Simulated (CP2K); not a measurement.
Runs of CP2K 2026.2 on Al2O3. Symmetry: Cmc2_1, No. 36, orthorhombic system. Conventional cell: a = 9.671 Å, b = 5.504 Å, c = 4.925 Å, α = 90.00°, β = 90.00°, γ = 90.00°. Al (site symmetry 1) has 4 O at 1.68 to 1.80 Å as nearest neighbours. O (site symmetry m) is surrounded by 2 Al at 1.68 Å. O (site symmetry 1) has 3 Al at 1.78 to 1.80 Å as nearest neighbours. Measurements of this composition are mostly on another form, of space group No. 167.

| task | level | cutoff of the non-local correlation (Ry) | points a segment of the path (NPOINTS) | bands added on the path | gap on the mesh (eV) | pressure (GPa) | largest force (eV/Å) |
| --- | --- | --- | --- | --- | --- | --- | --- |
| single point | AM05 | - | - | - | (c) | 4.1 | 0.22 |
| single point | optB88-vdW | 300 | - | - | 4.43 | 2.7 | - |
| band structure | LDA | - | 6 | 2 | 4.16 | 3.2 | 0.22 |
| band structure | PBEsol | - | 6 | 2 | 4.26 | (d) | 0.21 |
| single point | OLYP | - | - | - | (a) | 2.8 | - |
| band structure | r2SCAN | - | 6 | 2 | 4.94 | 0.6 | (b) |

Alike in all rows: potentials or basis POTENTIAL_UZH Al GTH-PBE-q3, O GTH-PBE-q6; DZVP-MOLOPT-PBE-GTH basis; no spin polarisation; cell as given; k mesh 4 × 4 × 4; smearing fermi-dirac 0.05 eV.

**Question.** Estimate the missing entries.

**Answer.** (a) 4.83; (b) 0.30; (c) 4.37; (d) 3.5.

Caveats: the potentials were made for another functional, which shifts forces and pressure; the basis of atomic orbitals isn't converged, which shifts pressures, moduli and gaps; the forces don't sum to zero, a sign of grid noise (some runs).

Runs at the PBE level aren't shown here.

Wall-clock times with 10 atoms in the input: PBEsol band structure, 83 s; LDA band structure, 92 s; AM05 single point, 97 s; optB88-vdW single point, 1.8 min; OLYP single point, 2.2 min; r2SCAN band structure, 3.4 min. They ran on one thread of Intel Xeon 6975P-C (Granite Rapids). Launch command of the longest: `OMP_NUM_THREADS=1 cp2k.psmp -i al2o3_bands.inp -o al2o3_bands.out`. Each time covers all that its run computed. The hosts were shared, so the times are rough.
